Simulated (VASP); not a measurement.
# AlPt3 (Pm-3m) in VASP: further runs

Runs on AlPt3. Level: PBE. Tasks: single point.

All numbers are computed with VASP 6.6.1; they aren't measurements. Logs are shortened: lines on timing, memory, paths and dates and some standing lists are left out, and cuts for length are marked.

**1. The cell of the first run**

The structure is cubic, space group Pm-3m (No. 221). The conventional cell has a = 3.870 Å, b = 3.870 Å, c = 3.870 Å, α = 90.00°, β = 90.00°, γ = 90.00°. Al (site symmetry m-3m) has 12 Pt at 2.74 Å as nearest neighbours. Pt (site symmetry 4/mmm) is surrounded by 4 Al at 2.74 Å and 8 Pt at 2.74 Å.

The cell comes from a database or a generator and needn't be the stable form of this composition.

**2. Single point, PBE (strained and moved within the space group)**

INCAR

```
PREC = Accurate ; ENCUT = 520
EDIFF = 1E-6 ; ISMEAR = 0
SIGMA = 0.1 ; LREAL = False
LASPH = True ; NELM = 100
ALGO = Normal ; ISIF = 2
LWAVE = False ; LCHARG = False
GGA = PE ; NBANDS = 24
```

KPOINTS

```
Automatic mesh
0
Gamma
  12 12 12
```

POSCAR

```
AlPt3
1.0
    3.8696651956      0.0000000000      0.0000000000
    0.0000000000      3.8696651956      0.0000000000
    0.0000000000      0.0000000000      3.8696651956
Al Pt
1 3
Direct
    0.0000000000      0.0000000000      0.0000000000
    0.0000000000      0.5000000000      0.5000000000
    0.5000000000      0.5000000000      0.0000000000
    0.5000000000      0.0000000000      0.5000000000
```

Potentials or basis: VASP PAW PBE potentials, release 64 (Al, Pt).

On the command line:

```bash
$ cat potpaw_PBE.64/Al/POTCAR potpaw_PBE.64/Pt/POTCAR > POTCAR
$ mpirun -np 1 vasp_std > vasp.out
```

OUTCAR:

```text
PREC = Accurate
   ENCUT = 520
   EDIFF = 1E-6
   ISMEAR = 0
   LREAL = False
   LASPH = True
   NELM = 100
   ISIF = 2
   GGA = PE

 ion  position               nearest neighbor table
   1  0.000  0.000  0.000-   2 2.74   3 2.74   4 2.74   2 2.74   4 2.74   2 2.74   3 2.74   2 2.74
                             3 2.74   4 2.74   4 2.74   3 2.74
   2  0.000  0.500  0.500-   1 2.74   3 2.74   4 2.74   1 2.74   3 2.74   1 2.74   4 2.74   1 2.74
                             3 2.74   4 2.74   3 2.74   4 2.74
   3  0.500  0.500  0.000-   1 2.74   2 2.74   4 2.74   2 2.74   4 2.74   1 2.74   4 2.74   4 2.74
                             1 2.74   2 2.74   2 2.74   1 2.74
   4  0.500  0.000  0.500-   1 2.74   2 2.74   3 2.74   1 2.74   3 2.74   2 2.74   3 2.74   3 2.74
                             1 2.74   2 2.74   1 2.74   2 2.74

  LATTYP: Found a simple cubic cell.
 ALAT       =     3.8696651956

  Lattice vectors:

 A1 = (   3.8696651956,   0.0000000000,   0.0000000000)
 A2 = (   0.0000000000,   3.8696651956,   0.0000000000)
 A3 = (   0.0000000000,   0.0000000000,   3.8696651956)

Analysis of symmetry for initial positions (statically):
=====================================================================
 Subroutine PRICEL returns:
 Original cell was already a primitive cell.

 Routine SETGRP: Setting up the symmetry group for a
 simple cubic supercell.

 Subroutine GETGRP returns: Found 48 space group operations
 (whereof 48 operations were pure point group operations)
 out of a pool of 48 trial point group operations.

The static configuration has the point symmetry O_h .

Analysis of symmetry for dynamics (positions and initial velocities):
=====================================================================
 Subroutine PRICEL returns:
 Original cell was already a primitive cell.

 Routine SETGRP: Setting up the symmetry group for a
 simple cubic supercell.

 Subroutine GETGRP returns: Found 48 space group operations
 (whereof 48 operations were pure point group operations)
 out of a pool of 48 trial point group operations.

The dynamic configuration has the point symmetry O_h .

 Subroutine INISYM returns: Found 48 space group operations
 (whereof 48 operations are pure point group operations),
 and found     1 'primitive' translations

----------------------------------------------------------------------------------------

                                     Primitive cell

  volume of cell :      57.9456

  direct lattice vectors                    reciprocal lattice vectors
     3.869665196  0.000000000  0.000000000     0.258420289  0.000000000  0.000000000
     0.000000000  3.869665196  0.000000000     0.000000000  0.258420289  0.000000000
     0.000000000  0.000000000  3.869665196     0.000000000  0.000000000  0.258420289

  length of vectors
     3.869665196  3.869665196  3.869665196     0.258420289  0.258420289  0.258420289

  position of ions in fractional coordinates (direct lattice)
     0.000000000  0.000000000  0.000000000
     0.000000000  0.500000000  0.500000000
     0.500000000  0.500000000  0.000000000
     0.500000000  0.000000000  0.500000000

  ion indices of the primitive-cell ions
   primitive index   ion index
                 1           1
                 2           2
                 3           3
                 4           4

----------------------------------------------------------------------------------------

 KPOINTS: Automatic mesh

Automatic generation of k-mesh.
 Grid dimensions read from file:
 generate k-points for:   12   12   12

 Generating k-lattice:

  Cartesian coordinates                     Fractional coordinates (reciprocal lattice)
     0.021535024  0.000000000  0.000000000     0.083333333  0.000000000  0.000000000
     0.000000000  0.021535024  0.000000000     0.000000000  0.083333333  0.000000000
     0.000000000  0.000000000  0.021535024     0.000000000  0.000000000  0.083333333

  Length of vectors
     0.021535024  0.021535024  0.021535024

  Shift w.r.t. Gamma in fractional coordinates (k-lattice)
     0.000000000  0.000000000  0.000000000

 Subroutine IBZKPT returns following result:
 ===========================================

 Found     84 irreducible k-points:

 Following reciprocal coordinates:
            Coordinates               Weight
  0.000000  0.000000  0.000000      1.000000
  0.083333  0.000000  0.000000      6.000000
  0.166667  0.000000  0.000000      6.000000
  0.250000  0.000000  0.000000      6.000000
  0.333333  0.000000  0.000000      6.000000
  0.416667  0.000000  0.000000      6.000000
[... 16 lines left out ...]
  0.333333  0.333333  0.000000     12.000000
  0.416667  0.333333  0.000000     24.000000
 [... further k-points ...]
   k-points           NKPTS =     84   k-points in BZ     NKDIM =     84   number of bands    NBANDS=     24
   number of dos      NEDOS =    301   number of ions     NIONS =      4
   total plane-waves  NPLWV =  27000
   dimension x,y,z NGX =    30 NGY =   30 NGZ =   30
   dimension x,y,z NGXF=    60 NGYF=   60 NGZF=   60
   ions per type =               1   3
   NGX,Y,Z   is equivalent  to a cutoff of  12.89, 12.89, 12.89 a.u.
   NGXF,Y,Z  is equivalent  to a cutoff of  25.78, 25.78, 25.78 a.u.
 SYSTEM =  unknown system
   PREC   = accura    normal or accurate (medium, high low for compatibility)
   ISTART =      0    job   : 0-new  1-cont  2-samecut
   ICHARG =      2    charge: 1-file 2-atom 10-const
   ISPIN  =      1    spin polarized calculation?
   LNONCOLLINEAR =      F non collinear calculations
   LSORBIT =      F    spin-orbit coupling
   LASPH  =      T    aspherical Exc in radial PAW
   ENCUT  =  520.0 eV  38.22 Ry    6.18 a.u.   7.20  7.20  7.20*2*pi/ulx,y,z
   NELM   =    100;   NELMIN=  2; NELMDL= -5     # of ELM steps
   EDIFF  = 0.1E-05   stopping-criterion for ELM
   LREAL  =      F    real-space projection
   EDIFFG = 0.1E-04   stopping-criterion for IOM
   NSW    =      0    number of steps for IOM
   IBRION =     -1    ionic relax: 0-MD 1-quasi-New 2-CG
   NFREE  =      0    steps in history (QN), initial steepest desc. (CG)
   ISIF   =      2    stress and relaxation
   ISYM   =      2    0-nonsym 1-usesym 2-fastsym
   POTIM  = 0.5000    time-step for ionic-motion
   TEBEG  =    0.0;   TEEND  =   0.0 temperature during run
   PSTRESS=    0.0 pullay stress
   NELECT =      33.0000    total number of electrons
   NUPDOWN=      -1.0000    fix difference up-down
   EMIN   =  10.00;   EMAX   =-10.00  energy-range for DOS
   EFERMI =   0.00;   METHOD = LEGACY
   ISMEAR =     0;   SIGMA  =   0.10  broadening in eV -4-tet -1-fermi 0-gaus
   EFERMI_NEDOS =   21; number of points for ismear=-14 and -15
   IALGO  =     38    algorithm
   IMIX   =      4    mixing-type and parameters
     AMIX     =   0.40;   BMIX     =  1.00
     AMIX_MAG =   1.60;   BMIX_MAG =  1.00
  volume/ion in A,a.u.               =      14.49        97.76
  Fermi-wavevector in a.u.,A,eV,Ry     =   1.356978  2.564316 25.053616  1.841389
  Thomas-Fermi vector in A             =   2.483935
   LORBIT       =      0    0 simple, 1 ext, 2 COOP (PROOUT), +10 PAW based schemes
   GGA     = PE    functional components
   LHFCALC =     F    Hartree Fock is set to
   AEXX    =    0.0000 exact exchange contribution
   IVDW    =     0    specifies the selected vdW correction
   LEPSILON=     F    determine dielectric tensor
   LRPA    =     F    only Hartree local field effects (RPA)
 non-spin polarized calculation
 Gauss-broadening in eV      SIGMA  =   0.10
  energy-cutoff  :      520.00
  volume of cell :       57.95
 maximum number of plane-waves:      1596
 NGX is ok and might be reduce to    30
   NGX = 15   NGY = 15   NGZ = 15

 number of electron      32.9999991 magnetization

 Free energy of the ion-electron system (eV)
  ---------------------------------------------------
  ext. energy  EPLUGINS =         0.00000000
  ---------------------------------------------------
  free energy    TOTEN  =       -24.72357573 eV

  energy without entropy =      -24.70715977  energy(sigma->0) =      -24.71536775

 E-fermi :  11.1813     XC(G=0): -12.9655

 val. band max:       11.1797060814   @ k =   0.4167   0.1667   0.0000
 cond. band min:      11.1884179932   @ k =   0.2500   0.1667   0.1667
 fundamental gap:      0.0087119118
 Fermi energy:        11.1812686100

 k-point     1 :       0.0000    0.0000    0.0000
  band No.  band energies     occupation
      1       0.3395      2.00000
      2       3.6895      2.00000
      3       5.0917      2.00000
      4       5.0917      2.00000
      5       5.0917      2.00000
      6       5.0936      2.00000
[... 16 lines left out ...]
     23      20.2564      0.00000
     24      20.2564      0.00000

 k-point     2 :       0.0833    0.0000    0.0000
  band No.  band energies     occupation
      1       0.4280      2.00000
      2       3.7502      2.00000
      3       5.0776      2.00000
      4       5.1183      2.00000
      5       5.1358      2.00000
      6       5.1358      2.00000
[... 16 lines left out ...]
     23      20.3359      0.00000
     24      20.3359      0.00000

 k-point     3 :       0.1667    0.0000    0.0000
  band No.  band energies     occupation
      1       0.6901      2.00000
      2       3.9216      2.00000
      3       5.0168      2.00000
      4       5.1945      2.00000
      5       5.2646      2.00000
      6       5.2646      2.00000
[... 16 lines left out ...]
     23      20.3681      0.00000
     24      20.3681      0.00000
[... 514 lines left out ...]
 k-point    23 :       0.3333    0.3333    0.0000
  band No.  band energies     occupation
      1       2.8245      2.00000
      2       4.8995      2.00000
      3       5.0915      2.00000
      4       5.6280      2.00000
      5       5.8520      2.00000
      6       6.1049      2.00000
[... 16 lines left out ...]
     23      20.4103      0.00000
     24      21.1317      0.00000

 k-point    24 :       0.4167    0.3333    0.0000
  band No.  band energies     occupation
      1       3.3799      2.00000
      2       4.5816      2.00000
      3       5.1722      2.00000
      4       5.7549      2.00000
      5       5.9658      2.00000
      6       6.2635      2.00000
[... 16 lines left out ...]
     23      20.2658      0.00000
     24      21.0834      0.00000

 [... further k-points ...]
[... 5 lines left out ...]
  --------------------------------------------------------------------------------------
  -------------------------------------------------------------------------------------
  Total        3.2685017      3.2685017      3.2685017     -0.0000000     -0.0000000     -0.0000000
  in kB       90.3730883     90.3730883     90.3730883     -0.0000000     -0.0000000     -0.0000000
  external PRESSURE =      90.3730883 kB  Pullay stress =       0.0000000 kB

 VOLUME and BASIS-vectors are now :
 -----------------------------------------------------------------------------
  energy-cutoff  :      520.00
  volume of cell :       57.95
      direct lattice vectors                 reciprocal lattice vectors
     3.869665196  0.000000000  0.000000000     0.258420289  0.000000000  0.000000000
     0.000000000  3.869665196  0.000000000     0.000000000  0.258420289  0.000000000
     0.000000000  0.000000000  3.869665196     0.000000000  0.000000000  0.258420289

 POSITION                                       TOTAL-FORCE (eV/Angst)
 -----------------------------------------------------------------------------------
      0.00000      0.00000      0.00000         0.000000      0.000000      0.000000
      0.00000      1.93483      1.93483         0.000000      0.000000      0.000000
      1.93483      1.93483      0.00000         0.000000      0.000000      0.000000
      1.93483      0.00000      1.93483         0.000000      0.000000      0.000000
 -----------------------------------------------------------------------------------
    total drift:                                0.000000      0.000000     -0.000000

  FREE ENERGIE OF THE ION-ELECTRON SYSTEM (eV)
  ---------------------------------------------------
  free  energy   TOTEN  =       -24.7235757325 eV

  energy  without entropy=      -24.7071597667  energy(sigma->0) =      -24.71536775
```

It took 65 s on 1 thread of Intel Xeon Platinum 8375C at 2.90GHz (Ice Lake), shared host; peak memory 0.24 GiB.

What came out:

| Quantity | Value |
| --- | --- |
| Free energy | -24.7236 eV |
| Pressure | 9.0 GPa |
| Band gap on the k mesh | none (metal or under the smearing width) |

Spin-orbit coupling is left out, which matters for the levels of Pt.

**3. Single point, PBE (strained and moved within a subgroup)**

INCAR

```
PREC = Accurate
ENCUT = 520
EDIFF = 1E-6
ISMEAR = 0
SIGMA = 0.1
LREAL = F
LASPH = T
NELM = 100
ALGO = Fast
ISIF = 2
LWAVE = F
LCHARG = F
GGA = PE
NBANDS = 24
```

KPOINTS is that of step 2.

POSCAR

```
AlPt3
1.0
    3.7692660574     -0.0777986348     -0.0777986348
   -0.0777986348      3.7692660574     -0.0777986348
   -0.0777986348     -0.0777986348      3.7692660574
Al Pt
1 3
Direct
   -0.0071412853     -0.0071412853     -0.0071412853
    0.0051259855      0.5010076499      0.5010076499
    0.5010076499      0.5010076499      0.0051259855
    0.5010076499      0.0051259855      0.5010076499
```

Potentials or basis: VASP PAW PBE potentials, release 64 (Al, Pt).

On the command line:

```bash
$ cat potpaw_PBE.64/Al/POTCAR potpaw_PBE.64/Pt/POTCAR > POTCAR
$ mpirun -np 1 vasp_std > vasp.out
```

Run time: 2 min. Hardware: 1 thread of Intel Xeon Platinum 8375C at 2.90GHz (Ice Lake), shared host; peak memory 0.31 GiB.

The run converged. Its results:

```
Free energy            : -23.9493 eV
Pressure               : 37.4 GPa
Largest force          : 0.440 eV/Å
Band gap on the k mesh : none (metal or under the smearing width)
```

Forces on the atoms (eV/Å):
```
Al   0.254  0.254  0.254
Pt  -0.286  0.016  0.016
Pt   0.016  0.016 -0.286
Pt   0.016 -0.286  0.016
```

Stress tensor (GPa, compression positive):
```
37.39  7.55  7.55
 7.55 37.39  7.55
 7.55  7.55 37.39
```

Levels at points of the mesh, in eV from the Fermi level:
```
           k point  band 14  band 15  band 16  band 17  band 18  band 19  band 20  band 21
(0.00, 0.00, 0.00)     0.08     0.08     0.08     0.75     0.75     0.97     7.14     8.06
(0.50, 0.00, 0.00)    -2.27    -2.23    -0.83     0.77     4.22     5.83     5.94     6.20
(0.50, 0.50, 0.00)    -2.64    -2.05    -1.72    -1.03     1.56     2.40     7.01     8.49
(0.50, 0.50, 0.50)    -2.01    -2.01    -0.57    -0.15     0.39     0.39     4.34     4.74
```

Caveat: so large a pressure means that the cell lies far from this level's equilibrium, or that cutoff or potentials fall short.

(Continued in part 2 of 2.)
